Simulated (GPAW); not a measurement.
# ErSi2 (P6/mmm) in GPAW: notebook

One crystal, ErSi2, is run at these levels: LDA; tasks: band structure, equation of state.

Program: GPAW 26.7.0. These are calculated values, not measurements. Logs are shortened: lines on timing, memory, paths and dates and some standing lists are left out, and cuts for length are marked. The log counts tension as positive stress, the text compression.

### 1 Starting point

Symmetry: P6/mmm, No. 191, hexagonal system. Conventional cell: a = 4.070 Å, b = 4.070 Å, c = 3.862 Å, α = 90.00°, β = 90.00°, γ = 120.00°. Er (site symmetry 6/mmm) is surrounded by 12 Si at 3.04 Å. Around Si (site symmetry -6m2) lie 3 Si at 2.35 Å.

The cell comes from a database or a generator and needn't be the stable form of this composition.

### 2 Band structure, LDA, collinear spin, ferromagnetic start

The input, run.py:

```python
from ase import Atoms
from ase.dft.bandgap import bandgap
from ase.io import write
from ase.units import GPa
from gpaw import GPAW, PW

atoms = Atoms(['Er', 'Si', 'Si'],
              cell=[[4.070070606, 0.0, 0.0],
                    [-2.035035303, 3.52478454, 0.0],
                    [0.0, 0.0, 3.8615268]],
              scaled_positions=[[0.0, 0.0, 0.0],
                                [0.3333333333, 0.6666666667, 0.5],
                                [0.6666666667, 0.3333333333, 0.5]],
              pbc=True)
atoms.set_initial_magnetic_moments([3.0, 0.0, 0.0])

calc = GPAW(mode=PW(800),
            xc='LDA',
            kpts={'size': (5, 5, 5), 'gamma': True},
            occupations={'name': 'fermi-dirac', 'width': 0.05},
            nbands=30,
            convergence={'density': 1e-05, 'energy': 1e-05},
            maxiter=150,
            txt='gpaw.txt')
atoms.calc = calc
energy = atoms.get_potential_energy()
forces = atoms.get_forces()
stress = atoms.get_stress()
calc.write('gs.gpw')
write('result.traj', atoms)
print(f'Energy: {energy:.6f} eV')
print('Forces (eV/A):')
print(forces.round(4))
print('Stress (GPa):', (stress / GPa).round(3))
print('Moments:', calc.get_magnetic_moments().round(3))
print('Fermi level:', round(calc.get_fermi_level(), 4), 'eV')
print(f'Gap: {bandgap(calc)[0]:.4f} eV, direct: {bandgap(calc, direct=True)[0]:.4f} eV')

path = atoms.cell.bandpath('GMKGALHA,LM,KH', npoints=60, eps=1e-4)
bs_calc = calc.fixed_density(kpts=path, symmetry='off', nbands=45,
                             convergence={'bands': 'CBM+6.0', 'eigenstates': 1e-6}, txt='bands.txt')
bs = bs_calc.band_structure()
bs.write('bs.json')
print(f'Gap on the path: {bandgap(bs_calc)[0]:.4f} eV')
```

Potentials or basis: the program's PAW data sets (release 1.2.1) made for this functional, pw.

The run is started by

```sh
$ OMP_NUM_THREADS=1 python run.py
```

gpaw.txt:

```text
__  _  _
 | _ |_)|_||  |
 |__||  | ||/\| - 26.7.0

Input parameters:
  mode=PW(ecut=800.0),
  convergence={'density': 1e-05, 'energy': 1e-05},
  kpts=MonkhorstPack(size=(5, 5, 5), gamma=True),
  maxiter=150,
  nbands=30,
  occupations=Occupations(name='fermi-dirac', width=0.05),
  xc=XC(name='LDA')

Diagonalizing LCAO Hamiltonian
Converting LCAO to pw mode

         Si  Si

       Er

Atoms  # Å, Bohr magnetons
|   | symbol |         x |        y |        z |    initial magnetic moments |
|---|--------|-----------|----------|----------|-----------------------------|
| 0 |     Er |  0.000000 | 0.000000 | 0.000000 | ( 0.0000,  0.0000,  3.0000) |
| 1 |     Si | -0.000000 | 2.349856 | 1.930763 | ( 0.0000,  0.0000,  0.0000) |
| 2 |     Si |  2.035035 | 1.174928 | 1.930763 | ( 0.0000,  0.0000,  0.0000) |

Unit cell  # Å
| periodic |         x |        y |        z |  lengths |     angles |
|----------|-----------|----------|----------|----------|------------|
|      yes |  4.070071 | 0.000000 | 0.000000 | 4.070071 |  90.000000 |
|      yes | -2.035035 | 3.524785 | 0.000000 | 4.070071 |  90.000000 |
|      yes |  0.000000 | 0.000000 | 3.861527 | 3.861527 | 120.000000 |

Number of symmetries: 24
Symmetry operations  # r_c * U_cc + t_c -> r_c
|    | kind |            matrix            |
|----|------|------------------------------|
|  0 |  σ   |  1, 1, 0,  0,-1, 0,  0, 0, 1 |
|  1 |  C2  |  1, 1, 0,  0,-1, 0,  0, 0,-1 |
|  2 |  C6  |  1, 1, 0, -1, 0, 0,  0, 0, 1 |
|  3 |  S6  |  1, 1, 0, -1, 0, 0,  0, 0,-1 |
|  4 |  E   |  1, 0, 0,  0, 1, 0,  0, 0, 1 |
|  5 |  σ   |  1, 0, 0,  0, 1, 0,  0, 0,-1 |
|  6 |  σ   |  1, 0, 0, -1,-1, 0,  0, 0, 1 |
|  7 |  C2  |  1, 0, 0, -1,-1, 0,  0, 0,-1 |
|  8 |  σ   |  0, 1, 0,  1, 0, 0,  0, 0, 1 |
|  9 |  C2  |  0, 1, 0,  1, 0, 0,  0, 0,-1 |
| 10 |  C3  |  0, 1, 0, -1,-1, 0,  0, 0, 1 |
| 11 |  S3  |  0, 1, 0, -1,-1, 0,  0, 0,-1 |
| 12 |  C6  |  0,-1, 0,  1, 1, 0,  0, 0, 1 |
| 13 |  S6  |  0,-1, 0,  1, 1, 0,  0, 0,-1 |
| 14 |  σ   |  0,-1, 0, -1, 0, 0,  0, 0, 1 |
| 15 |  C2  |  0,-1, 0, -1, 0, 0,  0, 0,-1 |
| 16 |  σ   | -1, 0, 0,  1, 1, 0,  0, 0, 1 |
| 17 |  C2  | -1, 0, 0,  1, 1, 0,  0, 0,-1 |
| 18 |  C2  | -1, 0, 0,  0,-1, 0,  0, 0, 1 |
| 19 |  i   | -1, 0, 0,  0,-1, 0,  0, 0,-1 |
| 20 |  C3  | -1,-1, 0,  1, 0, 0,  0, 0, 1 |
| 21 |  S3  | -1,-1, 0,  1, 0, 0,  0, 0,-1 |
| 22 |  σ   | -1,-1, 0,  0, 1, 0,  0, 0, 1 |
| 23 |  C2  | -1,-1, 0,  0, 1, 0,  0, 0,-1 |

BZ-sampling:
  Number of BZ points: 125
  Number of IBZ points: 15

  Monkhorst-Pack size: [5, 5, 5]
  Monkhorst-Pack shift: [0, 0, 0]

K-points  # in reciprocal-cell coordinates
|     |                                coordinates |     weight |
|-----|--------------------------------------------|------------|
|   0 | (  0.00000000,   0.00000000,   0.00000000) | 0.00800000 |
|   1 | (  0.00000000,   0.00000000,   0.20000000) | 0.01600000 |
|   2 | (  0.00000000,   0.00000000,   0.40000000) | 0.01600000 |
|   3 | (  0.20000000,   0.00000000,   0.00000000) | 0.04800000 |
|   4 | (  0.20000000,   0.00000000,   0.20000000) | 0.09600000 |
|   5 | (  0.20000000,   0.00000000,   0.40000000) | 0.09600000 |
|   6 | (  0.40000000,  -0.20000000,   0.00000000) | 0.04800000 |
|   7 | (  0.40000000,  -0.20000000,   0.20000000) | 0.09600000 |
|   8 | (  0.40000000,  -0.20000000,   0.40000000) | 0.09600000 |
|   9 | (  0.40000000,   0.00000000,   0.00000000) | 0.04800000 |
| ... |                                            |            |
|  14 | (  0.40000000,   0.40000000,   0.40000000) | 0.09600000 |

Plane wave coefficients: 2876
Cutoff: 800.0 eV

Spin-components: 2 (collinear spins)
Bands:           30
Projectors:      18
Spin-degeneracy: 1
Datatype:        complex128

Parallelization:
  kpt:    1
  domain: 1
  band:   1

Density:
  Valence electrons: 30.0
  Components: 2
  Grid points: [27 27 27]
  Charge: 0.0  # |e|

Potential:
  Grid points: [27 27 27]

species:
  Er:
    name:    Erbium
    Z:       68.0
    valence: 22
    core:    46
    charge:  0.0  # [|e|]
    compensation charges:
      type: gauss
      rc: 0.35  # [Å]
      lmax: 2
    cutoffs:
      filter: 1.16  # [Å]
      core: 1.71  # [Å]
    projectors
    | kind |    occ | energy [eV] | rcut [Å] |
    |------|--------|-------------|----------|
    |   5s |  2.000 |     -52.025 |    1.164 |
    |   6s |  2.000 |      -3.986 |    1.164 |
    |   5p |  6.000 |     -26.531 |    1.164 |
    |   6p |  0.000 |      -1.183 |    1.164 |
    |   5d |  0.000 |      -1.079 |    1.164 |
    |   4f | 12.000 |      -3.352 |    1.164 |
    |    d |        |      26.132 |    1.164 |
    |    f |        |      23.859 |    1.164 |

    Using partial waves for Er as LCAO basis

  Si:
    name:    Silicon
    Z:       14.0
    valence: 4
    core:    10
    charge:  0.0  # [|e|]
    compensation charges:
      type: gauss
      rc: 0.33  # [Å]
      lmax: 2
    cutoffs:
      filter: 1.86  # [Å]
      core: 2.06  # [Å]
    projectors
    | kind |    occ | energy [eV] | rcut [Å] |
    |------|--------|-------------|----------|
    |   3s |  2.000 |     -10.878 |    1.058 |
    |   3p |  2.000 |      -4.162 |    1.058 |
    |    s |        |      16.334 |    1.058 |
    |    p |        |      23.049 |    1.058 |
    |    d |        |       0.000 |    1.058 |

    Using partial waves for Si as LCAO basis

Reference energy: -371589.506657  # eV

eigensolver:
  PPCG
  Converge bands: occupied
  niter=2

density mixing:
  MSR1-Mixer
  Pratt-step length: 0.05
  Maximum mixing coefficient: 0.75
  Old densities: 10
  SVD Regularization: 0.005
  Good broyden scale: 1.0
  Trust region scale: 1.0
  Backstep threshold: 4.0
  History deletion threshold: 6.0
  Fourier metric: weight=20.0, sigma=0.015

occupation numbers:
  Fermi-Dirac:
    width: 0.0500  # eV

poisson solver:
  ecut: 6400.0  # eV

xc functional:
  name: None

convergence criteria:
- Maximum integral of absolute [dens]ity change: 1e-05 electrons / valence electron
- Maximum [total energy] change in last 3 cyles: 1e-05 eV / valence electron
- Maximum integral of absolute [eigenst]ate change: 4e-08 eV^2 / valence electron
maximum number of iterations: 150

SCF iterations
|iter     | |      energy | eigst |  dens |  magmom |
|---------|-|-------------|-------|-------|---------|
|iter:   1| |  -29.271572 | -0.14 |       |  +2.8384|
|iter:   2| |  -19.057095 | -1.07 | -0.55 |  +2.7061|
|iter:   3| |  -63.187126 | -0.38 | -0.64 |  +1.9747|
|iter:   4| |  -16.911819 | -0.00 | -0.13 |  +1.7235|
|iter:   5| |  -16.737834 | -1.65 | -0.94 |  +2.0531|
|iter:   6| |  -16.718913 | -2.51 | -1.35 |  +1.8947|
|iter:   7| |  -16.880319 | -2.86 | -1.28 |  +2.0484|
|iter:   8| |  -16.709614 | -3.42 | -1.28 |  +2.0338|
|iter:   9| |  -16.707843 | -3.87 | -1.58 |  +2.1054|
|iter:  10| |  -16.706504 | -3.92 | -1.81 |  +2.1706|
|iter:  11| |  -16.706621 | -5.63 | -2.44 |  +2.1602|
|iter:  12| |  -16.707177 | -5.65 | -2.67 |  +2.1608|
|iter:  13| |  -16.707288 | -5.63 | -2.91 |  +2.1698|
|iter:  14| |  -16.706997c| -6.14 | -3.17 |  +2.1753|
|iter:  15| |  -16.706902 | -7.22 | -3.43 |  +2.1793|
|iter:  16| |  -16.706911c| -8.28c| -3.84 |  +2.1820|
|iter:  17| |  -16.706901c| -9.10c| -4.35 |  +2.1826|
|iter:  18| |  -16.706907c| -7.58c| -4.53 |  +2.1829|
|iter:  19| |  -16.706905c| -8.46c| -5.22c|  +2.1830|

Converged in 19 steps
Energy contributions relative to reference atoms: (reference = -371589.506657)

Energy contributions:
  Kinetic:         -45.741937
  Coulomb:          44.849367
  Zero:              0.810438
  External:          0.000000
  Xc:              -16.545979
  Entropy:          -0.157587
  Spinorbit:         0.000000
  ----------------------------
  Free energy:     -16.785698
  Extrapolated:    -16.706905

dipole moment: (-10.071854, -17.444963, -19.111578)  # |e|*Ang

Total magnetic moment: (0.000000, 0.000000, 2.182985)

Local magnetic moments
|        x |        y |         z |
|----------|----------|-----------|
| 0.000000 | 0.000000 |  2.328183 |  # Er   0
| 0.000000 | 0.000000 | -0.018809 |  # Si   1
| 0.000000 | 0.000000 | -0.018809 |  # Si   2

Fermi level: 9.003
Eigenvalues  # (at kpt = [0.000, 0.000, 0.000])
| band index |      eig [eV] | occ [0-1] |      eig [eV] | occ [0-1] |
|------------|---------------|-----------|---------------|-----------|
|          0 |       -39.693 |     1.000 |       -38.738 |     1.000 |
|        ... |               |           |               |           |
|          8 |         6.844 |     1.000 |         7.571 |     1.000 |
|          9 |         7.122 |     1.000 |         8.294 |     1.000 |
|         10 |         7.122 |     1.000 |         8.701 |     0.998 |
|         11 |         7.231 |     1.000 |         8.701 |     0.998 |
|         12 |         7.231 |     1.000 |         8.912 |     0.861 |
|         13 |         7.244 |     1.000 |         8.912 |     0.861 |
|         14 |         7.926 |     1.000 |         9.023 |     0.401 |
|         15 |         8.270 |     1.000 |         9.236 |     0.009 |
|         16 |         8.335 |     1.000 |         9.329 |     0.001 |
|         17 |        10.568 |     0.000 |        10.726 |     0.000 |
|         18 |        10.568 |     0.000 |        10.726 |     0.000 |
|         19 |        12.920 |     0.000 |        13.074 |     0.000 |
|         20 |        12.920 |     0.000 |        13.074 |     0.000 |
|         21 |        13.419 |     0.000 |        13.476 |     0.000 |
|         22 |        14.177 |     0.000 |        14.327 |     0.000 |
|        ... |               |           |               |           |
|         29 |        26.581 |     0.000 |        26.693 |     0.000 |

No gap
No difference between direct/indirect transitions

Forces  # eV/Ang
|        x |        y |       z |
|----------|----------|---------|
|  0.00000 | -0.00000 | 0.00000 |  # Er   0
|  0.00000 |  0.00000 | 0.00000 |  # Si   1
| -0.00000 | -0.00000 | 0.00000 |  # Si   2

Stress tensor  # eV/Ang^3
|        x |        y |        z |
|----------|----------|----------|
| 0.032338 | 0.000000 | 0.000000 |
| 0.000000 | 0.032338 | 0.000000 |
| 0.000000 | 0.000000 | 0.018553 |

# Writing to gs.gpw (mode='')
```

Wall time 3.2 min (1 thread of Arm Neoverse V2, shared host); peak memory 0.59 GiB.

Results:

| Property | Result |
| --- | --- |
| Free energy | -16.7857 eV |
| Pressure | -4.4 GPa |
| Band gap along the path | none (metal or under the smearing width) |
| Net moment | 2.18 μB per cell |
| Site moments | Er +2.33; Si -0.02 μB |

Levels at the corners of the path, in eV from the Fermi level:
Spin up:
```tsv
point	band 13	band 14	band 15	band 16	band 17	band 18	band 19	band 20
Γ	-1.77	-1.76	-1.08	-0.73	-0.67	1.56	1.56	3.92
M	-1.77	-1.74	-1.71	-1.64	1.73	2.68	3.38	3.92
K	-1.81	-1.79	-0.72	-0.72	1.68	1.68	1.97	5.80
Γ	-1.77	-1.76	-1.08	-0.73	-0.67	1.56	1.56	3.92
A	-1.76	-1.30	-1.30	-0.70	-0.70	0.06	1.43	1.43
L	-1.78	-1.78	-1.76	-1.76	0.23	3.93	4.70	5.08
H	-1.77	-1.77	-1.76	-1.76	1.45	3.20	3.20	4.76
A	-1.76	-1.30	-1.30	-0.70	-0.70	0.06	1.43	1.43
L	-1.78	-1.78	-1.76	-1.76	0.23	3.93	4.70	5.08
M	-1.77	-1.74	-1.71	-1.64	1.73	2.68	3.38	3.92
K	-1.81	-1.79	-0.72	-0.72	1.68	1.68	1.97	5.80
H	-1.77	-1.77	-1.76	-1.76	1.45	3.20	3.20	4.76
```
Spin down:
```csv
point,band 13,band 14,band 15,band 16,band 17,band 18
Γ,-0.09,-0.09,0.02,0.23,0.33,1.72
M,-0.04,-0.03,-0.01,0.08,1.87,2.77
K,-0.04,-0.02,0.09,0.09,1.80,1.80
Γ,-0.09,-0.09,0.02,0.23,0.33,1.72
A,-0.01,-0.01,0.01,0.02,0.19,0.19
L,-0.05,-0.04,-0.03,-0.01,0.61,4.03
H,-0.08,-0.03,-0.03,-0.03,1.56,3.26
A,-0.01,-0.01,0.01,0.02,0.19,0.19
L,-0.05,-0.04,-0.03,-0.01,0.61,4.03
M,-0.04,-0.03,-0.01,0.08,1.87,2.77
K,-0.04,-0.02,0.09,0.09,1.80,1.80
H,-0.08,-0.03,-0.03,-0.03,1.56,3.26
```

Caveat: one-centre terms of the f shell are cut off; the magnetic or orbital state may not be the lowest; spin-orbit coupling is left out, which moves the levels of the heavy elements; without U or exact exchange the f levels are misplaced, which can shift volumes.

### 3 Equation of state, LDA, collinear spin, ferromagnetic start

The input, run.py:

```python
from ase import Atoms
from ase.eos import EquationOfState
from ase.io import Trajectory
from ase.units import GPa
from gpaw import GPAW, PW

atoms = Atoms(['Er', 'Si', 'Si'],
              cell=[[4.070070606, 0.0, 0.0],
                    [-2.035035303, 3.52478454, 0.0],
                    [0.0, 0.0, 3.8615268]],
              scaled_positions=[[0.0, 0.0, 0.0],
                                [0.3333333333, 0.6666666667, 0.5],
                                [0.6666666667, 0.3333333333, 0.5]],
              pbc=True)
atoms.set_initial_magnetic_moments([3.0, 0.0, 0.0])

traj = Trajectory('eos.traj', 'w')
volumes, energies = [], []
for x in [0.94, 0.96, 0.98, 1.0, 1.02, 1.04, 1.06]:
    a = atoms.copy()
    a.set_cell(atoms.cell * x**(1 / 3), scale_atoms=True)
    calc = GPAW(mode=PW(800),
                xc='LDA',
                kpts={'size': (5, 5, 5), 'gamma': True},
                occupations={'name': 'fermi-dirac', 'width': 0.05},
                nbands=30,
                convergence={'density': 1e-05, 'energy': 1e-05},
                maxiter=150,
                txt=f'eos-{x:.2f}.txt')
    a.calc = calc
    energies.append(a.get_potential_energy(force_consistent=True))
    volumes.append(a.get_volume())
    p = -a.get_stress()[:3].mean() / GPa
    calc.write(f'eos-{x:.2f}.gpw')
    traj.write(a)
    print(f'{x:.2f} {volumes[-1]:10.4f} A^3 {energies[-1]:14.6f} eV {p:9.3f} GPa', flush=True)

v0, e0, B = EquationOfState(volumes, energies, eos='birchmurnaghan').fit()
print(f'V0 = {v0:.4f} A^3, E0 = {e0:.6f} eV, B0 = {B / GPa:.2f} GPa')
```

Potentials or basis: the program's PAW data sets (release 1.2.1) made for this functional, pw.

The run is started by

```sh
$ OMP_NUM_THREADS=1 python run.py
```

Wall time 9.2 min (1 thread of Arm Neoverse V2, shared host); peak memory 0.49 GiB.

Results (log left out):

```yaml
Equilibrium_volume: "17.39 Å³/atom (rough: see the caveat)"
Bulk_modulus_at_fixed_shape_and_positions: 85 GPa (rough)
```

Energy against volume, from the lowest point:
| volume (Å³/atom) | energy (meV/atom) |
| --- | --- |
| 17.358 | 0.00 |
| 17.727 | 1.49 |
| 18.097 | 6.97 |
| 18.466 | 15.69 |
| 18.835 | 27.16 |
| 19.205 | 41.30 |
| 19.574 | 57.88 |

Caveat: one-centre terms of the f shell are cut off; the magnetic or orbital state may not be the lowest; the minimum lies near or beyond the end of the volumes run; the cell was scaled at fixed shape and fractional positions, which overstates the stiffness of a crystal with free parameters, most of all of layers and chains; spin-orbit coupling is left out, which moves the levels of the heavy elements; without U or exact exchange the f levels are misplaced, which can shift volumes. The state reached can hang on the start; a lower one may exist.
